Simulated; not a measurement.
# CdTe: levels along high-symmetry lines

```
CELL_PARAMETERS angstrom
0.00000 3.06656 3.06656
3.06656 0.00000 3.06656
3.06656 3.06656 0.00000
ATOMIC_POSITIONS crystal
Cd 0.00000 0.00000 0.00000
Te 0.50000 0.50000 0.50000
```

Atom numbers follow the list: Cd1, Te2.

Structure from Materials Project entry mp-2388 (possibly hypothetical), not relaxed further.

Spin–orbit coupling is left out, though it moves levels of the heavy atoms by tenths of an eV or more.

Computed with DFT, r2SCAN, all-electron LAPW, scalar-relativistic.

Numerical set-up: a Γ-centred 10×10×10 k mesh, Fermi–Dirac smearing of 0.03 eV, basis error target 1 meV/atom, no spin polarisation.

Points in fractions of the reciprocal vectors of this cell: Γ (0, 0, 0), X (0.5, 0, 0.5), U (0.625, 0.25, 0.625), K (0.375, 0.375, 0.75), L (0.5, 0.5, 0.5), W (0.5, 0.25, 0.75). The path joins them by straight lines in the order Γ–X–U–K–Γ–L–W–X; legs that retrace an earlier one aren't tabulated. Energies are in eV from the Fermi level.

(1) Metal or insulator at this level of theory?

(2) Tabulate bands 18 to 25, counted from the lowest band of the run, along the path.

Results:

(1) No gap opens: metallic or semimetallic.

(2) 
```tsv
k (1/Å)	point	band 18	band 19	band 20	band 21	band 22	band 23	band 24	band 25
0.00	Γ	-8.62	-8.62	-0.47	-0.47	-0.47	0.87	7.59	7.59
0.26		-8.60	-8.60	-1.64	-0.73	-0.73	2.46	5.87	6.56
0.51		-8.57	-8.57	-2.74	-1.31	-1.31	1.87	5.51	6.25
0.77		-8.53	-8.21	-3.58	-1.85	-1.85	-0.18	4.87	9.04
1.02	X	-8.50	-7.78	-4.08	-2.06	-2.06	-0.93	4.66	9.82
1.12		-8.51	-7.80	-4.05	-2.36	-2.02	-0.62	4.76	9.55
1.21		-8.51	-7.84	-3.95	-2.87	-1.90	-0.07	5.03	8.92
1.30		-8.51	-7.91	-3.80	-3.36	-1.70	0.49	5.46	8.18
1.39	U	-8.52	-8.01	-3.77	-3.59	-1.44	1.03	5.92	7.42
1.54		-8.52	-8.06	-3.99	-3.23	-1.75	1.81	5.74	6.81
1.70		-8.51	-8.08	-4.08	-2.84	-2.21	2.59	4.92	7.32
1.86		-8.52	-8.06	-3.99	-3.23	-1.75	1.81	5.74	6.81
2.01	K	-8.52	-8.01	-3.77	-3.59	-1.44	1.03	5.92	7.42
2.29		-8.55	-8.38	-4.23	-2.71	-0.49	2.53	5.56	5.65
2.56		-8.58	-8.54	-3.56	-1.65	0.05	4.04	4.39	5.12
2.83		-8.60	-8.60	-2.03	-0.79	-0.24	2.45	6.33	6.56
3.10	Γ	-8.62	-8.62	-0.47	-0.47	-0.47	0.87	7.59	7.59
3.32		-8.61	-8.61	-1.78	-0.42	-0.42	2.05	6.55	7.04
3.54		-8.58	-8.58	-3.41	-0.29	-0.29	3.12	5.66	5.73
3.77		-8.55	-8.55	-4.65	-0.13	-0.13	3.31	4.78	4.78
3.99	L	-8.54	-8.54	-5.13	-0.06	-0.06	3.24	4.43	4.43
4.17		-8.54	-8.53	-5.02	-0.76	-0.33	3.41	3.78	4.95
4.35		-8.53	-8.37	-4.67	-1.93	-1.13	2.76	4.36	6.46
4.53		-8.51	-8.08	-4.08	-2.84	-2.21	2.59	4.92	7.32
4.71	W	-8.50	-7.94	-3.28	-3.19	-3.19	2.57	5.25	7.12
4.84		-8.50	-7.92	-3.55	-3.19	-2.80	1.88	6.06	6.16
4.97		-8.50	-7.87	-3.83	-2.90	-2.44	0.72	5.37	7.54
5.10		-8.50	-7.81	-4.02	-2.43	-2.16	-0.35	4.85	9.03
5.22	X	-8.50	-7.78	-4.08	-2.06	-2.06	-0.93	4.66	9.82
```

Timing: the run behind this (2 atoms in its input) needed 23 s on one thread (processor not recorded). The program was a development build.
